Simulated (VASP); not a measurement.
# AlPt (Pm-3m) in VASP: further runs, part 2 of 2

VASP 6.6.1. Earlier steps stand in the parts before.

## 4. Equation of state, PBEsol, 14.48 Å³/atom (volume scaled by 0.98)

INCAR

```
SYSTEM = AlPt
PREC = Accurate
ENCUT = 520
EDIFF = 1E-7
ISMEAR = -1
SIGMA = 0.05
LREAL = .False.
LASPH = .True.
NELM = 100
ALGO = Normal
ISIF = 2
LWAVE = .False.
LCHARG = .False.
GGA = PS
NBANDS = 14
```

KPOINTS

```
Automatic mesh
0
Gamma
  9 9 9
  0 0 0
```

POSCAR

```
AlPt
1.0
    3.0707967439      0.0000000000      0.0000000000
    0.0000000000      3.0707967439      0.0000000000
    0.0000000000      0.0000000000      3.0707967439
Pt Al
1 1
Direct
    0.5000000000      0.5000000000      0.5000000000
    0.0000000000      0.0000000000      0.0000000000
```

On the command line:

```
$ cat potpaw_PBE.64/Pt/POTCAR potpaw_PBE.64/Al/POTCAR > POTCAR
$ mpirun -np 1 vasp_std > vasp.out
```

Run time: 8.8 s. Hardware: 1 thread of Intel Xeon Platinum 8259CL at 2.50GHz (Skylake/Cascade Lake), shared host; peak memory 0.14 GiB.

Results (log left out):

```
Free energy            : -12.9344 eV
Pressure               : -2.1 GPa
Band gap on the k mesh : none (metal or under the smearing width)
```

Caveat: the PAW data sets were made with another functional, which shifts forces and pressure a little.

## 5. Equation of state, PBEsol, 15.07 Å³/atom (volume scaled by 1.02)

INCAR is that of step 4.

KPOINTS is that of step 4.

POSCAR

```
AlPt
1.0
    3.1120204112      0.0000000000      0.0000000000
    0.0000000000      3.1120204112      0.0000000000
    0.0000000000      0.0000000000      3.1120204112
Pt Al
1 1
Direct
    0.5000000000      0.5000000000      0.5000000000
    0.0000000000      0.0000000000      0.0000000000
```

On the command line:

```
$ cat potpaw_PBE.64/Pt/POTCAR potpaw_PBE.64/Al/POTCAR > POTCAR
$ mpirun -np 1 vasp_std > vasp.out
```

It took 9.7 s on 1 thread of Intel Xeon Platinum 8259CL at 2.50GHz (Skylake/Cascade Lake), shared host; peak memory 0.14 GiB.

It converged, with:

```
Free energy            : -12.8923 eV
Pressure               : -9.1 GPa
Band gap on the k mesh : none (metal or under the smearing width)
```

Caveat: the PAW data sets were made with another functional, which shifts forces and pressure a little.

## 6. Equation of state, PBEsol, 15.36 Å³/atom (volume scaled by 1.04)

INCAR is that of step 5.

KPOINTS is that of step 5.

POSCAR

```
AlPt
1.0
    3.1322289022      0.0000000000      0.0000000000
    0.0000000000      3.1322289022      0.0000000000
    0.0000000000      0.0000000000      3.1322289022
Pt Al
1 1
Direct
    0.5000000000      0.5000000000      0.5000000000
    0.0000000000      0.0000000000      0.0000000000
```

Potentials or basis: VASP PAW PBE potentials, release 64 (Pt, Al).

On the command line:

```
$ cat potpaw_PBE.64/Pt/POTCAR potpaw_PBE.64/Al/POTCAR > POTCAR
$ mpirun -np 1 vasp_std > vasp.out
```

Run time: 9.7 s. Hardware: 1 thread of Intel Xeon Platinum 8259CL at 2.50GHz (Skylake/Cascade Lake), shared host; peak memory 0.14 GiB.

The run converged. Its results:

```
Free energy            : -12.8534 eV
Pressure               : -12.1 GPa
Band gap on the k mesh : none (metal or under the smearing width)
```

Caveat: the PAW data sets were made with another functional, which shifts forces and pressure a little.

## 7. Equation of state, PBEsol, 15.66 Å³/atom (volume scaled by 1.06)

INCAR is that of step 6.

KPOINTS is that of step 6.

POSCAR

```
AlPt
1.0
    3.1521799427      0.0000000000      0.0000000000
    0.0000000000      3.1521799427      0.0000000000
    0.0000000000      0.0000000000      3.1521799427
Pt Al
1 1
Direct
    0.5000000000      0.5000000000      0.5000000000
    0.0000000000      0.0000000000      0.0000000000
```

On the command line:

```
$ cat potpaw_PBE.64/Pt/POTCAR potpaw_PBE.64/Al/POTCAR > POTCAR
$ mpirun -np 1 vasp_std > vasp.out
```

Wall time 9.5 s (1 thread of Intel Xeon Platinum 8259CL at 2.50GHz (Skylake/Cascade Lake), shared host); peak memory 0.14 GiB.

The run converged. Its results:

| Item | Value |
| --- | --- |
| Free energy | -12.8042 eV |
| Pressure | -14.7 GPa |
| Band gap on the k mesh | none (metal or under the smearing width) |

Caveat: the PAW data sets were made with another functional, which shifts forces and pressure a little.

## 8. Equation of state, PBEsol

No new run: the results of the series are fitted here.

Results:

- Equilibrium volume: 14.33 Å³/atom
- Bulk modulus: 203 GPa
- Pressure derivative of the bulk modulus: 4.8

Energy against volume, from the lowest point:
| volume (Å³/atom) | energy (meV/atom) |
| --- | --- |
| 13.888 | 8.23 |
| 14.183 | 0.01 |
| 14.478 | 0.00 |
| 14.774 | 7.27 |
| 15.069 | 21.04 |
| 15.365 | 40.53 |
| 15.660 | 65.11 |

Caveat: the PAW data sets were made with another functional, which shifts forces and pressure a little.

## 9. Equation of state, PBE, 13.89 Å³/atom (volume scaled by 0.94)

INCAR

```
SYSTEM = AlPt
PREC = Accurate ; ENCUT = 520
EDIFF = 1E-7 ; ISMEAR = -1
SIGMA = 0.05 ; LREAL = .False.
LASPH = .True. ; NELM = 60
ALGO = Normal ; ISIF = 2
LWAVE = .False. ; LCHARG = .False.
GGA = PE ; NBANDS = 14
```

KPOINTS

```
regular mesh
0
Gamma
  9 9 9
  0 0 0
```

POSCAR

```
AlPt
1.0
    3.0284355161      0.0000000000      0.0000000000
    0.0000000000      3.0284355161      0.0000000000
    0.0000000000      0.0000000000      3.0284355161
Pt Al
1 1
Direct
    0.5000000000      0.5000000000      0.5000000000
    0.0000000000      0.0000000000      0.0000000000
```

Potentials or basis: VASP PAW PBE potentials, release 64 (Pt, Al).

On the command line:

```
$ cat potpaw_PBE.64/Pt/POTCAR potpaw_PBE.64/Al/POTCAR > POTCAR
$ mpirun -np 1 vasp_std > vasp.out
```

Wall time 6.4 s (1 thread of AMD EPYC 9R45 (Zen 5), shared host); peak memory 0.11 GiB.

It converged, with:

```yaml
Free_energy: -11.6296 eV
Pressure: 12.8 GPa
Band_gap_on_the_k_mesh: none (metal or under the smearing width)
```

## 10. Equation of state, PBE, 14.18 Å³/atom (volume scaled by 0.96)

INCAR

```
SYSTEM = AlPt
  ALGO = Normal
  EDIFF = 1E-7
  ENCUT = 520
  GGA = PE
  ISIF = 2
  ISMEAR = -1
  LASPH = .TRUE.
  LCHARG = .FALSE.
  LREAL = .FALSE.
  LWAVE = .FALSE.
  NBANDS = 14
  NELM = 100
  PREC = Accurate
  SIGMA = 0.05
```

KPOINTS

```
k-points
0
G
  9 9 9
  0 0 0
```

POSCAR

```
AlPt
1.0
    3.0497632294      0.0000000000      0.0000000000
    0.0000000000      3.0497632294      0.0000000000
    0.0000000000      0.0000000000      3.0497632294
Pt Al
1 1
Direct
    0.5000000000      0.5000000000      0.5000000000
    0.0000000000      0.0000000000      0.0000000000
```

On the command line:

```
$ cat potpaw_PBE.64/Pt/POTCAR potpaw_PBE.64/Al/POTCAR > POTCAR
$ mpirun -np 1 vasp_std > vasp.out
```

Wall time 6.9 s (1 thread of AMD EPYC 9R45 (Zen 5), shared host); peak memory 0.11 GiB.

It converged, with:

```yaml
Free_energy: -11.6677 eV
Pressure: 7.9 GPa
Band_gap_on_the_k_mesh: none (metal or under the smearing width)
```

## 11. Equation of state, PBE, 14.48 Å³/atom (volume scaled by 0.98)

INCAR

```
SYSTEM = AlPt
  PREC = Accurate
  ENCUT = 520
  EDIFF = 1E-7
  ISMEAR = -1
  SIGMA = 0.05
  LREAL = .FALSE.
  LASPH = .TRUE.
  NELM = 80
  ALGO = Normal
  ISIF = 2
  LWAVE = .FALSE.
  LCHARG = .FALSE.
  GGA = PE
  NBANDS = 14
```

KPOINTS

```
regular mesh
0
G
  9 9 9
  0 0 0
```

POSCAR

```
AlPt
1.0
    3.0707967439      0.0000000000      0.0000000000
    0.0000000000      3.0707967439      0.0000000000
    0.0000000000      0.0000000000      3.0707967439
Pt Al
1 1
Direct
    0.5000000000      0.5000000000      0.5000000000
    0.0000000000      0.0000000000      0.0000000000
```

On the command line:

```
$ cat potpaw_PBE.64/Pt/POTCAR potpaw_PBE.64/Al/POTCAR > POTCAR
$ mpirun -np 1 vasp_std > vasp.out
```

It took 6.5 s on 1 thread of AMD EPYC 9R45 (Zen 5), shared host; peak memory 0.11 GiB.

The run converged. Its results:

```yaml
Free_energy: -11.6887 eV
Pressure: 3.5 GPa
Band_gap_on_the_k_mesh: none (metal or under the smearing width)
```

## 12. Equation of state, PBE, 15.07 Å³/atom (volume scaled by 1.02)

INCAR

```
SYSTEM = AlPt
ALGO = Normal ; EDIFF = 1E-7
ENCUT = 520 ; GGA = PE
ISIF = 2 ; ISMEAR = -1
LASPH = .True. ; LCHARG = .False.
LREAL = .False. ; LWAVE = .False.
NBANDS = 14 ; NELM = 100
PREC = Accurate ; SIGMA = 0.05
```

KPOINTS

```
k-points
0
Gamma
  9 9 9
  0 0 0
```

POSCAR

```
AlPt
1.0
    3.1120204112      0.0000000000      0.0000000000
    0.0000000000      3.1120204112      0.0000000000
    0.0000000000      0.0000000000      3.1120204112
Pt Al
1 1
Direct
    0.5000000000      0.5000000000      0.5000000000
    0.0000000000      0.0000000000      0.0000000000
```

Potentials or basis: VASP PAW PBE potentials, release 64 (Pt, Al).

On the command line:

```
$ cat potpaw_PBE.64/Pt/POTCAR potpaw_PBE.64/Al/POTCAR > POTCAR
$ mpirun -np 1 vasp_std > vasp.out
```

Wall time 7.1 s (1 thread of AMD EPYC 9R45 (Zen 5), shared host); peak memory 0.11 GiB.

Results (log left out):

```yaml
Free_energy: -11.6865 eV
Pressure: -3.9 GPa
Band_gap_on_the_k_mesh: none (metal or under the smearing width)
```

## 13. Equation of state, PBE, 15.36 Å³/atom (volume scaled by 1.04)

INCAR

```
  PREC = Accurate
  ENCUT = 520
  EDIFF = 1E-7
  ISMEAR = -1
  SIGMA = 0.05
  LREAL = False
  LASPH = True
  NELM = 80
  ALGO = Normal
  ISIF = 2
  LWAVE = False
  LCHARG = False
  GGA = PE
  NBANDS = 14
```

KPOINTS

```
regular mesh
0
Gamma
  9 9 9
```

POSCAR

```
AlPt
1.0
    3.1322289022      0.0000000000      0.0000000000
    0.0000000000      3.1322289022      0.0000000000
    0.0000000000      0.0000000000      3.1322289022
Pt Al
1 1
Direct
    0.5000000000      0.5000000000      0.5000000000
    0.0000000000      0.0000000000      0.0000000000
```

On the command line:

```
$ cat potpaw_PBE.64/Pt/POTCAR potpaw_PBE.64/Al/POTCAR > POTCAR
$ mpirun -np 1 vasp_std > vasp.out
```

It took 7.2 s on 1 thread of AMD EPYC 9R45 (Zen 5), shared host; peak memory 0.11 GiB.

The run converged. Its results:

```
Free energy            : -11.6665 eV
Pressure               : -7.0 GPa
Band gap on the k mesh : none (metal or under the smearing width)
```

## 14. Equation of state, PBE, 15.66 Å³/atom (volume scaled by 1.06)

INCAR

```
PREC     = Accurate       # precision mode
ENCUT    = 520            # plane-wave cutoff, eV
EDIFF    = 1E-7           # SCF threshold, eV
ISMEAR   = -1             # smearing method
SIGMA    = 0.05           # smearing width, eV
LREAL    = False          # projectors in reciprocal space
LASPH    = True           # aspherical terms in the spheres
NELM     = 60             # most SCF steps
ALGO     = Normal         # electronic algorithm
ISIF     = 2              # what is computed and relaxed
LWAVE    = False          # write WAVECAR
LCHARG   = False          # write CHGCAR
GGA      = PE             # functional
NBANDS   = 14             # bands
```

KPOINTS is that of step 13.

POSCAR

```
AlPt
1.0
    3.1521799427      0.0000000000      0.0000000000
    0.0000000000      3.1521799427      0.0000000000
    0.0000000000      0.0000000000      3.1521799427
Pt Al
1 1
Direct
    0.5000000000      0.5000000000      0.5000000000
    0.0000000000      0.0000000000      0.0000000000
```

On the command line:

```
$ cat potpaw_PBE.64/Pt/POTCAR potpaw_PBE.64/Al/POTCAR > POTCAR
$ mpirun -np 1 vasp_std > vasp.out
```

Wall time 7 s (1 thread of AMD EPYC 9R45 (Zen 5), shared host); peak memory 0.11 GiB.

It converged, with:

| Item | Value |
| --- | --- |
| Free energy | -11.6358 eV |
| Pressure | -9.7 GPa |
| Band gap on the k mesh | none (metal or under the smearing width) |

## 15. Equation of state, PBE

Potentials or basis: VASP PAW PBE potentials, release 64 (Pt, Al).

This step only gathers the single runs of the series.

What came out:

```yaml
Equilibrium_volume: 14.74 Å³/atom
Bulk_modulus: 186 GPa
Pressure_derivative_of_the_bulk_modulus: 4.8
```

Energy against volume, from the lowest point:
| volume (Å³/atom) | energy (meV/atom) |
| --- | --- |
| 13.888 | 32.43 |
| 14.183 | 13.36 |
| 14.478 | 2.87 |
| 14.774 | 0.00 |
| 15.069 | 3.95 |
| 15.365 | 13.94 |
| 15.660 | 29.31 |

The run has no spin-orbit coupling, so splittings on Pt are missing.
